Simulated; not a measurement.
# GaN: GW levels

Aim: for GaN, 2 runs in a chain (GW levels).

Computed with an electronic-structure code (G0W0 on PBE, scalar-relativistic, plane waves, PAW, unless a step's input says otherwise).

**The experiment to reproduce.**

Reference works give room-temperature lattice constants of a = 3.189 Å and c = 5.185 Å [3] and a density of 6.1 g/cm³ [7]. Electron microscopy and diffraction on an epitaxial film on AlN-buffered sapphire gave spacings of 2.59 Å for (0002) and 2.76 Å for (10-10) [14], which match these constants to the precision quoted. The compiled linear expansion coefficients, probably means over a range above room temperature, are 3.17 × 10⁻⁶ /K along c and 5.59 × 10⁻⁶ /K along a [10]; the latter is high against the usual value of roughly 4 × 10⁻⁶ /K. A compiled Poisson's ratio of 0.378 for <0001>, from X-ray measurements of the relative changes of a and c [11], is unusual: the commonly accepted elastic constants give about 0.2 for uniaxial stress along c, and a strain ratio of about 0.5 for biaxial stress in the basal plane. Compiled Raman frequencies at room temperature are 145 (E2 low), 533 (A1 TO), 560 (E1 TO), 567 (E2 high) and 735 cm⁻¹ (A1 LO) [4]; an LO phonon energy of 91.2 meV [10] corresponds to the last of these. The molar specific heat is listed as 38 J/(mol K) at room temperature [5]. Calorimetry on solution-grown single crystals, n-type through oxygen donors, gave a Debye temperature of 863 ± 3 K from a fit between 300 and 1400 K, taken as independent of temperature and with a linear term for thermal expansion [6]. The compiled static dielectric constant is 9.5 perpendicular and 10.4 parallel to c [1], and the high-frequency constant is 5.35 [9].

The compiled band gap is 3.4 eV at 300 K and 3.5 eV at 0 K, and rises with pressure by 4.2 × 10⁻⁶ eV/bar [2]. Even the 0 K gap is lowered by zero-point motion, so a static-lattice gap should be larger. The A, B and C exciton transitions are listed at 3.4751 ± 0.0005, 3.4815 ± 0.001 and 3.493 ± 0.005 eV [4]. The corresponding exciton energies of 20 and 18.5 meV (A and B, photoreflectance) and 22.4 meV (C, photoluminescence) [4] are evidently binding energies; that of A is below the roughly 25 meV now usually accepted. Cyclotron resonance at 6 K gave an electron polaron mass of 0.22 m0 [4], which exceeds the bare band mass. An acoustic deformation potential of 8.54 eV for conduction electrons was deduced, without screening, from low-temperature mobilities of a two-dimensional electron gas [15]. In photoemission from a thick film on c-plane sapphire, Ga 3d and N 1s lie 17.67 and 394.96 eV below the valence-band maximum [8]. An A-plane film on R-plane sapphire, with the band edge extrapolated linearly to 2.06 ± 0.03 eV and Ga 3d at 19.70 eV [13], gives a Ga 3d separation in close agreement. For an unintentionally doped n-type epilayer on sapphire, a photoluminescence activation energy of 0.51 eV was interpreted as the capture barrier for DX-centre formation, with oxygen proposed as the donor [12]. That assignment is doubtful, since oxygen in GaN is known as a shallow donor at ambient pressure.

Sources

[1] a printed reference work, on semiconductor material properties and physical constants tables
[2] a printed reference work, on semiconductor band gaps and basic material parameters
[3] a printed reference work, on crystal structure and properties of common semiconductors
[4] a printed reference work, on lattice and electronic properties of gallium compounds
[5] a printed reference work, on thermal properties of wide bandgap nitride semiconductors
[6] "Heat capacity of $\alpha$-GaN: Isotope Effects" (2005, arXiv:cond-mat/0503522)
[7] a printed reference work, on crystal structures of III-V compound semiconductors
[8] "Valence band offset of β-Ga2O3/wurtzite GaN heterostructure measured by X-ray photoelectron spectroscopy" (2012, doi:10.1186/1556-276X-7-562)
[9] a printed reference work, on basic parameters of gallium nitride semiconductor
[10] a printed reference work, on material properties of III-nitride semiconductors and SiC
[11] a printed reference work, on physical properties of gallium and aluminum nitride
[12] "Metastability from Photoluminescence of n-type GaN" (2004, arXiv:cond-mat/0411224)
[13] "Band offsets of non-polar A-plane GaN/AlN and AlN/GaN heterostructures measured by X-ray photoemission spectroscopy" (2014, doi:10.1186/1556-276X-9-470)
[14] "Study of Edge and Screw Dislocation Density in GaN/Al2O3 Heterostructure" (2019, doi:10.3390/ma12244205)
[15] a printed reference work, on electron transport and Hall analysis of GaN

Compared below:

From “Studying electronic properties in GaN without electrical contacts using γ-γ vs e−-γ Perturbed Angular Correlations”, 2019, pmc:6823545, for a bulk crystal of GaN: band gap 3.503 ± 0.005 eV (direct).

How close the calculation comes is told below.

## 1. The system as given

It takes space group P6_3mc (No. 186, hexagonal). Conventional cell: a = 3.190 Å, b = 3.190 Å, c = 5.190 Å, α = 90.00°, β = 90.00°, γ = 120.00°. Around Ga (site symmetry 3m) lie 4 N at 1.95 to 1.96 Å. N (site symmetry 3m) is surrounded by 4 Ga at 1.95 to 1.96 Å.

Coordinates:

```cif
data_structure
_symmetry_space_group_name_H-M 'P 1'
_symmetry_Int_Tables_number 1
_cell_length_a 3.1900
_cell_length_b 3.1900
_cell_length_c 5.1900
_cell_angle_alpha 90.000
_cell_angle_beta 90.000
_cell_angle_gamma 120.000
_cell_volume 45.74
loop_
_atom_site_label
_atom_site_type_symbol
_atom_site_fract_x
_atom_site_fract_y
_atom_site_fract_z
_atom_site_occupancy
Ga1 Ga 0.33333 0.66667 0.00000 1
Ga2 Ga 0.66667 0.33333 0.50000 1
N1 N 0.33333 0.66667 0.37700 1
N2 N 0.66667 0.33333 0.87700 1
```

## 2. GW levels: GaN, no spin

input.yaml

```yaml
crystal:
  lattice:
    - [3.19, 0.0, 0.0]
    - [-1.595, 2.7626210381, 0.0]
    - [0.0, 0.0, 5.19]
  atoms:
    - { symbol: Ga, position: [0.3333333333, 0.6666666667, 0.0] }
    - { symbol: Ga, position: [0.6666666667, 0.3333333333, 0.5] }
    - { symbol: "N", position: [0.3333333333, 0.6666666667, 0.377] }
    - { symbol: "N", position: [0.6666666667, 0.3333333333, 0.877] }
scf:
  occupations: { method: fixed }
  n_extra_bands: 8
output:
  eigenvalues: true
kpoints:
  mp_grid: { grid: [4, 4, 3] }
hamiltonian:
  xc: pbe
gw:
  n_empty_bands: 100
  ecut_chi: 120
  qp_bands: [v1, c1]
  qp_kpoints: [[0, 0, 0]]
```

Started as:

```console
> dft run input.yaml --threads 8 --pin off --max-ram 23552MiB --backend cpu --events-out ev --progress --plain --runs-dir out
```

Log:

```text
Warning: RAYON_NUM_THREADS=8 ignored (pool sized by the plan → 8); use --threads N
scf.n_extra_bands = 8 over 18 filled bands (N_el = 36.0): the run solves 26 bands
Engine: dft, x86_64-unknown-linux-gnu
Pseudopotentials: kind: paw
Pseudopotential: Ga, paw, valence charge 13, recommended cutoff 420 eV (normal), Ga.paw
Pseudopotential: N, paw, valence charge 5, recommended cutoff 420 eV (normal), N.paw
Functional definition: PBE
  parameter kappa = 0.804
  parameter beta = 0.06672455060314922
  exchange = pbe_x(kappa = kappa, mu = beta*pi^2/3)
  correlation = pbe_c(beta = beta)
Crystal: 4 atoms, lattice volume = 45.738 Å³
Basis set: ecut = 420 eV, 917 PW (Γ)
Bands: 26, of which v1, the nominal top of the filled ones, is band 18 counted from 1 (17 counted from 0)
Symmetry: 12 space group operations
Space group: P63mc (ITA 186), of the structure as read, at distance tolerance 3.6e-5 Å
k-points: 8 of 48 (time reversal used)
Non-local potential: Ga, projectors of the file, l = 0: 2, l = 1: 2, l = 2: 3, l = 3: 1
Non-local potential: N, projectors of the file, l = 0: 2, l = 1: 2, l = 2: 1
PAW form: soft (Blöchl's): semilocal exchange-correlation on the pseudo side does not see the compensation charge
PAW one-centre angular grid: Ga, 590 points (default); XC on 64 Gauss nodes
PAW one-centre angular grid: N, 110 points (default); XC on 64 Gauss nodes
Initial density: superposition of atomic densities (neutral atoms: chi_scale 0, normalization atom), corrected by the library's trained network
Initial wavefunctions: pseudopotential atomic-orbital guess
Functional: x = pbe(κ = 0.804, μ = 0.2195149727645171), c = pbe(β = 0.06672455060314922)
SCF iter   1: F=—  HF=-8335.749882 eV  |F-HF|=—  |Δ(HF+E_count)|=         —  Δρ=1.55e-3  dr2=7.55e-4  ethr=1.77e-3  ⟨swp⟩=4.2  Hψ=710  notcnv=0  defer=40
preconditioner: auto → Resta (q_TF=auto, 2.622 Å⁻¹)  ε∞=4.1  [insulator: Δε(μ)=1.894 eV  Ē_g=18.787 eV  n_scr=22 (ndim 8)  ℏωp=32.9 eV  f_vac=0.010  ε∞_Penn≈4.1]
SCF iter   2: F=—  HF=-8335.750446 eV  |F-HF|=—  |Δ(HF+E_count)|=   5.64e-4  Δρ=7.24e-4  dr2=1.05e-4  ethr=2.10e-6  ⟨swp⟩=2.0  Hψ=432  notcnv=0  defer=48
SCF iter   3: F=—  HF=-8335.750575 eV  |F-HF|=—  |Δ(HF+E_count)|=   1.29e-4  Δρ=3.18e-4  dr2=2.82e-5  ethr=2.90e-7  ⟨swp⟩=2.0  Hψ=218  notcnv=0  defer=35
SCF iter   4: F=—  HF=-8335.750616 eV  |F-HF|=—  |Δ(HF+E_count)|=   4.03e-5  Δρ=5.01e-5  dr2=1.12e-6  ethr=7.83e-8  ⟨swp⟩=2.0  Hψ=286  notcnv=0  defer=28
SCF iter   5: F=—  HF=-8335.750617 eV  |F-HF|=—  |Δ(HF+E_count)|=   1.57e-6  Δρ=2.19e-5  dr2=1.29e-7  ethr=3.11e-9  ⟨swp⟩=2.0  Hψ=327  notcnv=0  defer=30
SCF iter   6: F=-8335.750617 eV  HF=-8335.750617 eV  |F-HF|=2.82e-8  |Δ(HF+E_count)|=   1.31e-8  Δρ=6.33e-6  dr2=2.03e-8  ethr=2.78e-10  ⟨swp⟩=7.8  Hψ=895  notcnv=0
SCF 1 converged in 6 iterations: F = -8335.750617 eV  dr2 = 2.03e-8
NSCF: frozen V_eff on 8 k-points
G₀W₀ screening: q 1/8
G₀W₀ screening: q 2/8 (q-point 4)
G₀W₀ screening: q 3/8 (q-point 8)
G₀W₀ screening: q 4/8 (q-point 3)
G₀W₀ screening: q 5/8 (q-point 6)
G₀W₀ screening: q 6/8 (q-point 7)
G₀W₀ screening: q 7/8 (q-point 5)
G₀W₀ screening: q 8/8 (q-point 2)
G₀W₀ self-energy: k 1/1
NSCF: frozen V_eff on 1 k-points
NSCF: frozen V_eff on 1 k-points
NSCF: frozen V_eff on 1 k-points
NSCF: frozen V_eff on 1 k-points
SCF converged after 6 iterations
Free energy (F): -8335.750617 eV
Harris-Foulkes:  -8335.750617 eV  (|F-HF|=2.82e-8)
Internal energy: -8335.750617 eV  (E = F + TS)
E sigma→0 (E₀):  -8335.750617 eV
Fermi energy:    9.703162 eV
--- Per-component energies (eV) ---
  E_band       = -10.288929
  E_kinetic    = 494.773830
  E_local      = -3906.698313  (includes V_loc(G=0)·N_el)
  E_nonlocal   = 948.911363
  E_hartree    = 1798.177806
  E_xc         = -257.590706
  E_vxc        = -268.286924  (∫ρ·V_xc dr)
  E_paw        = -4241.070145  (= ΣΔE_a)
  E_vpaw       = -875.339012  (= ΣTr[D̂ρ^β])
  E_aug_tail   = 0.000126  (compensation charges beyond the density's cutoff)
  E_ewald      = -3172.254578
  E_smearing   = -0.000000  (= −TS)
  E_closure    = 0.000000  (closes the sum)
  Σ components = -8335.750617   (vs F -8335.750617, Δ=0.00e0)
--- Band table (eV; the first three rows and the last of 8) ---
  k-point 0: bands = ["-6.2696", "-5.3803", "-3.8061", "-3.7906", "-3.7906", "-3.7301", "-3.7301", "-3.5423", "-3.5423", "-3.4453", "-3.4453", "-2.1808", "2.6559", "8.6673", "8.6673", "9.6692", "9.7032", "9.7032", "11.5930", "13.9204", "18.8917", "19.5659", "19.5659", "20.4197", "21.3736", "21.3736"]
  k-point 1: bands = ["-5.9774", "-5.5137", "-3.7832", "-3.7832", "-3.7525", "-3.7525", "-3.6871", "-3.5109", "-3.5109", "-3.4628", "-3.4628", "-3.0039", "4.3620", "7.4190", "8.9171", "8.9171", "9.4346", "9.4346", "13.2764", "14.0688", "18.2925", "18.7179", "19.7455", "19.7455", "20.5875", "20.5875"]
  k-point 2: bands = ["-5.7775", "-5.2753", "-3.7516", "-3.7325", "-3.6680", "-3.6293", "-3.5806", "-3.5564", "-3.5264", "-3.4480", "-3.4347", "-1.8043", "3.4610", "5.7075", "6.8264", "7.7188", "8.9983", "9.2065", "13.9699", "15.6048", "17.0697", "18.2123", "19.8404", "20.3994", "21.0939", "22.3648"]
  k-point 7: bands = ["-5.2965", "-5.2244", "-3.7169", "-3.6919", "-3.6507", "-3.6111", "-3.5569", "-3.5417", "-3.4798", "-3.4628", "-2.3069", "-1.8081", "3.6265", "4.1091", "5.8641", "6.8533", "7.2230", "8.3661", "15.5453", "15.7653", "17.5785", "17.8189", "18.4357", "19.0181", "21.5777", "22.9319"]
--- G₀W₀: ω_p = 32.9434 eV, 48 q-points, 100 empty bands' worth ---
  eigenvalues of the whole cell's RPA ε∞ on this k-mesh (on a slab, of 1 + 4πα/V) = 7.1558, 7.6472, 7.6472; static W/v taken at q = 0 is 0.132743
  GN-PPA: 172096/879687 pairs with Re ω̃² < 0 across q-mesh
    ik  band        ε_KS         Σx   Σc(E_QP)       V_xc       Z   E_QP_lin       E_QP  E_QP is
     0    18      9.7032   -24.0377     3.4050   -20.2411  0.7913     9.3108     9.3116  root
     0    19     11.5930   -11.3096    -3.7602   -15.7605  0.8194    12.2856    12.2837  root
```

Run time: 2.5 s. Hardware: 8 threads of AMD EPYC 7R13 (Zen 3), shared host; peak memory 0.66 GiB.

Among the states corrected, the gap goes from 1.89 eV (Kohn–Sham) to 2.97 eV (quasiparticle); Z lies between 0.79 and 0.82.

## 3. GW levels

input.yaml: that of step 2 with these lines changed.

```diff
@@ -20,4 +20,4 @@
 gw:
-  n_empty_bands: 100
-  ecut_chi: 120
+  n_empty_bands: 300
+  ecut_chi: 200
   qp_bands: [v1, c1]
```

Started as:

```console
> dft run input.yaml --threads 8 --pin off --max-ram 23552MiB --backend cpu --events-out ev --progress --plain --runs-dir out
```

Log:

```text
Warning: RAYON_NUM_THREADS=8 ignored (pool sized by the plan → 8); use --threads N
scf.n_extra_bands = 8 over 18 filled bands (N_el = 36.0): the run solves 26 bands
Engine: dft, x86_64-unknown-linux-gnu
Pseudopotentials: kind: paw
Pseudopotential: Ga, paw, valence charge 13, recommended cutoff 420 eV (normal), Ga.paw
Pseudopotential: N, paw, valence charge 5, recommended cutoff 420 eV (normal), N.paw
Functional definition: PBE
  parameter kappa = 0.804
  parameter beta = 0.06672455060314922
  exchange = pbe_x(kappa = kappa, mu = beta*pi^2/3)
  correlation = pbe_c(beta = beta)
Crystal: 4 atoms, lattice volume = 45.738 Å³
Basis set: ecut = 420 eV, 917 PW (Γ)
Bands: 26, of which v1, the nominal top of the filled ones, is band 18 counted from 1 (17 counted from 0)
Symmetry: 12 space group operations
Space group: P63mc (ITA 186), of the structure as read, at distance tolerance 3.6e-5 Å
k-points: 8 of 48 (time reversal used)
Non-local potential: Ga, projectors of the file, l = 0: 2, l = 1: 2, l = 2: 3, l = 3: 1
Non-local potential: N, projectors of the file, l = 0: 2, l = 1: 2, l = 2: 1
PAW form: soft (Blöchl's): semilocal exchange-correlation on the pseudo side does not see the compensation charge
PAW one-centre angular grid: Ga, 590 points (default); XC on 64 Gauss nodes
PAW one-centre angular grid: N, 110 points (default); XC on 64 Gauss nodes
Initial density: superposition of atomic densities (neutral atoms: chi_scale 0, normalization atom), corrected by the library's trained network
Initial wavefunctions: pseudopotential atomic-orbital guess
Functional: x = pbe(κ = 0.804, μ = 0.2195149727645171), c = pbe(β = 0.06672455060314922)
SCF iter   1: F=—  HF=-8335.749882 eV  |F-HF|=—  |Δ(HF+E_count)|=         —  Δρ=1.55e-3  dr2=7.55e-4  ethr=1.77e-3  ⟨swp⟩=4.2  Hψ=710  notcnv=0  defer=40
preconditioner: auto → Resta (q_TF=auto, 2.622 Å⁻¹)  ε∞=4.1  [insulator: Δε(μ)=1.894 eV  Ē_g=18.787 eV  n_scr=22 (ndim 8)  ℏωp=32.9 eV  f_vac=0.010  ε∞_Penn≈4.1]
SCF iter   2: F=—  HF=-8335.750446 eV  |F-HF|=—  |Δ(HF+E_count)|=   5.64e-4  Δρ=7.24e-4  dr2=1.05e-4  ethr=2.10e-6  ⟨swp⟩=2.0  Hψ=432  notcnv=0  defer=48
SCF iter   3: F=—  HF=-8335.750575 eV  |F-HF|=—  |Δ(HF+E_count)|=   1.29e-4  Δρ=3.18e-4  dr2=2.82e-5  ethr=2.90e-7  ⟨swp⟩=2.0  Hψ=218  notcnv=0  defer=35
SCF iter   4: F=—  HF=-8335.750616 eV  |F-HF|=—  |Δ(HF+E_count)|=   4.03e-5  Δρ=5.01e-5  dr2=1.12e-6  ethr=7.83e-8  ⟨swp⟩=2.0  Hψ=286  notcnv=0  defer=28
SCF iter   5: F=—  HF=-8335.750617 eV  |F-HF|=—  |Δ(HF+E_count)|=   1.57e-6  Δρ=2.19e-5  dr2=1.29e-7  ethr=3.11e-9  ⟨swp⟩=2.0  Hψ=327  notcnv=0  defer=30
SCF iter   6: F=-8335.750617 eV  HF=-8335.750617 eV  |F-HF|=2.82e-8  |Δ(HF+E_count)|=   1.31e-8  Δρ=6.33e-6  dr2=2.03e-8  ethr=2.78e-10  ⟨swp⟩=7.8  Hψ=895  notcnv=0
SCF 1 converged in 6 iterations: F = -8335.750617 eV  dr2 = 2.03e-8
NSCF: frozen V_eff on 8 k-points
G₀W₀ screening: q 1/8
G₀W₀ screening: q 2/8 (q-point 4)
G₀W₀ screening: q 3/8 (q-point 8)
G₀W₀ screening: q 4/8 (q-point 3)
G₀W₀ screening: q 5/8 (q-point 6)
G₀W₀ screening: q 6/8 (q-point 7)
G₀W₀ screening: q 7/8 (q-point 5)
G₀W₀ screening: q 8/8 (q-point 2)
G₀W₀ self-energy: k 1/1
NSCF: frozen V_eff on 1 k-points
NSCF: frozen V_eff on 1 k-points
NSCF: frozen V_eff on 1 k-points
NSCF: frozen V_eff on 1 k-points
SCF converged after 6 iterations
Free energy (F): -8335.750617 eV
Harris-Foulkes:  -8335.750617 eV  (|F-HF|=2.82e-8)
Internal energy: -8335.750617 eV  (E = F + TS)
E sigma→0 (E₀):  -8335.750617 eV
Fermi energy:    9.703162 eV
--- Per-component energies (eV) ---
  E_band       = -10.288929
  E_kinetic    = 494.773830
  E_local      = -3906.698313  (includes V_loc(G=0)·N_el)
  E_nonlocal   = 948.911363
  E_hartree    = 1798.177806
  E_xc         = -257.590706
  E_vxc        = -268.286924  (∫ρ·V_xc dr)
  E_paw        = -4241.070145  (= ΣΔE_a)
  E_vpaw       = -875.339012  (= ΣTr[D̂ρ^β])
  E_aug_tail   = 0.000126  (compensation charges beyond the density's cutoff)
  E_ewald      = -3172.254578
  E_smearing   = -0.000000  (= −TS)
  E_closure    = 0.000000  (closes the sum)
  Σ components = -8335.750617   (vs F -8335.750617, Δ=0.00e0)
--- Band table (eV; the first three rows and the last of 8) ---
  k-point 0: bands = ["-6.2696", "-5.3803", "-3.8061", "-3.7906", "-3.7906", "-3.7301", "-3.7301", "-3.5423", "-3.5423", "-3.4453", "-3.4453", "-2.1808", "2.6559", "8.6673", "8.6673", "9.6692", "9.7032", "9.7032", "11.5930", "13.9204", "18.8917", "19.5659", "19.5659", "20.4197", "21.3736", "21.3736"]
  k-point 1: bands = ["-5.9774", "-5.5137", "-3.7832", "-3.7832", "-3.7525", "-3.7525", "-3.6871", "-3.5109", "-3.5109", "-3.4628", "-3.4628", "-3.0039", "4.3620", "7.4190", "8.9171", "8.9171", "9.4346", "9.4346", "13.2764", "14.0688", "18.2925", "18.7179", "19.7455", "19.7455", "20.5875", "20.5875"]
  k-point 2: bands = ["-5.7775", "-5.2753", "-3.7516", "-3.7325", "-3.6680", "-3.6293", "-3.5806", "-3.5564", "-3.5264", "-3.4480", "-3.4347", "-1.8043", "3.4610", "5.7075", "6.8264", "7.7188", "8.9983", "9.2065", "13.9699", "15.6048", "17.0697", "18.2123", "19.8404", "20.3994", "21.0939", "22.3648"]
  k-point 7: bands = ["-5.2965", "-5.2244", "-3.7169", "-3.6919", "-3.6507", "-3.6111", "-3.5569", "-3.5417", "-3.4798", "-3.4628", "-2.3069", "-1.8081", "3.6265", "4.1091", "5.8641", "6.8533", "7.2230", "8.3661", "15.5453", "15.7653", "17.5785", "17.8189", "18.4357", "19.0181", "21.5777", "22.9319"]
--- G₀W₀: ω_p = 32.9434 eV, 48 q-points, 300 empty bands' worth ---
  eigenvalues of the whole cell's RPA ε∞ on this k-mesh (on a slab, of 1 + 4πα/V) = 7.1326, 7.6082, 7.6082; static W/v taken at q = 0 is 0.133368
  GN-PPA: 1156492/4145785 pairs with Re ω̃² < 0 across q-mesh
    ik  band        ε_KS         Σx   Σc(E_QP)       V_xc       Z   E_QP_lin       E_QP  E_QP is
     0    18      9.7032   -24.0377     3.1078   -20.2411  0.7893     9.0121     9.0144  root
     0    19     11.5930   -11.3096    -4.0488   -15.7605  0.8173    11.9958    11.9952  root
```

Run time: 9.9 s. Hardware: 8 threads of AMD EPYC 7R13 (Zen 3), shared host; peak memory 1.4 GiB.

Among the states corrected, the gap goes from 1.89 eV (Kohn–Sham) to 2.98 eV (quasiparticle); Z lies between 0.79 and 0.82.

## 4. Results

The GW runs:

| step | empty bands | cutoff of χ (eV) | Kohn–Sham gap (eV) | quasiparticle gap (eV) | time |
| --- | --- | --- | --- | --- | --- |
| 2 | 100 | 120 | 1.89 | 2.97 | 2.5 s |
| 3 | 300 | 200 | 1.89 | 2.98 | 9.9 s |

From the cheapest to the dearest GW setting the quasiparticle gap moves by +0.01 eV, to 2.98 eV, at 2.5 s against 9.9 s. Measured gap of GaN: 3.503 eV (direct; quoted in “Studying electronic properties in GaN without electrical contacts using γ-γ vs e−-γ Perturbed Angular Correlations”, 2019, pmc:6823545). This calculation gives 2.98 eV (-0.52 eV). The gap is taken among the k points corrected; excitons and temperature are left out. On so coarse a mesh the screening at long wavelength is not converged.
